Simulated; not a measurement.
Cs3HSe2O8: 17O NMR of the central transition

Cell: a computed structure from the Materials Project (it need not be an observed phase).

Space group C2/m (No. 12); a = 11.0885, b = 6.5125, c = 8.6807 Å, β = 111.82°.

| site | Wyckoff | site symmetry | x | y | z |
| --- | --- | --- | --- | --- | --- |
| Cs1 | 4i | m | 0.8020 | 0.0000 | 0.3901 |
| Cs3 | 2a | 2/m | 0.0000 | 0.0000 | 0.0000 |
| H | 2b | 2/m | 0.5000 | 0.0000 | 0.0000 |
| Se | 4i | m | 0.5711 | 0.0000 | 0.7659 |
| O7 | 4i | m | 0.7129 | 0.0000 | 0.7424 |
| O9 | 4i | m | 0.6030 | 0.0000 | 0.9779 |
| O11 | 8j | 1 | 0.4851 | 0.7877 | 0.6907 |

One atom of each set is listed; the run and its k-mesh use a cell of 14 atoms with edges of 6.43, 6.43, 8.68 Å.

Level of theory: DFT, r2SCAN, plane waves and PAW, scalar-relativistic, 500 eV cutoff, Γ-centred 4×4×3 k-points, Fermi–Dirac smearing 0.02 eV.

17O has I = 5/2 and Q = -25.58 mb (Pyykkö 2018); at 11.7 T its Larmor frequency is ν₀ = 67.6 MHz. Only the quadrupole interaction is simulated: positions count from each site's isotropic chemical shift, and J coupling is left out, as are shift anisotropy and dipolar coupling, which fast spinning averages.

Simulated pattern of one O site (fast magic-angle spinning, Gaussian broadening 1 kHz):

| offset (kHz) | height |
| --- | --- |
| -24.54 | 0 |
| -23.73 | 2 |
| -22.92 | 7 |
| -22.11 | 9 |
| -21.30 | 9 |
| -20.49 | 9 |
| -19.68 | 10 |
| -18.87 | 14 |
| -18.06 | 26 |
| -17.25 | 31 |
| -16.44 | 34 |
| -15.63 | 37 |
| -14.82 | 41 |
| -14.01 | 50 |
| -13.19 | 81 |
| -12.38 | 100 |
| -11.57 | 80 |
| -10.76 | 72 |
| -9.95 | 71 |
| -9.14 | 72 |
| -8.33 | 80 |
| -7.52 | 95 |
| -6.71 | 89 |
| -5.90 | 71 |
| -5.09 | 61 |
| -4.28 | 55 |
| -3.47 | 51 |
| -2.66 | 47 |
| -1.85 | 44 |
| -1.04 | 29 |
| -0.23 | 5 |
| 0.58 | 0 |

Problem. Which |C_Q| and η does the pattern imply?

Solution. The pattern spans 22.6 kHz before broadening and its centre of gravity is at -9.72 kHz, which fixes P_Q; the places of the horns and steps fix η. That gives P_Q = 10.5 MHz, |C_Q| = 10.1 MHz and η = 0.50, the values that the calculation gives site O9 (1 H at 1.23 Å, 1 Se at 1.74 Å, angle 109°). The other sites have |C_Q| = 11.6, 11.4 MHz. The sign of C_Q can't be read from the pattern.

At O9 V_zz points along the longer of its two bonds, to Se (within 8°).

The largest force is 1.1 eV/Å, so the atoms aren't at the calculated equilibrium and relaxing them would move these values.

Hardware: 1 thread of Arm Neoverse V2 (aarch64; 8 cores open to the job, memory cap 2.5 GiB, no GPU), a shared host with a load of 0.4 a core. Wall time 65 s, CPU time 65 s, peak memory 1.3 GiB.
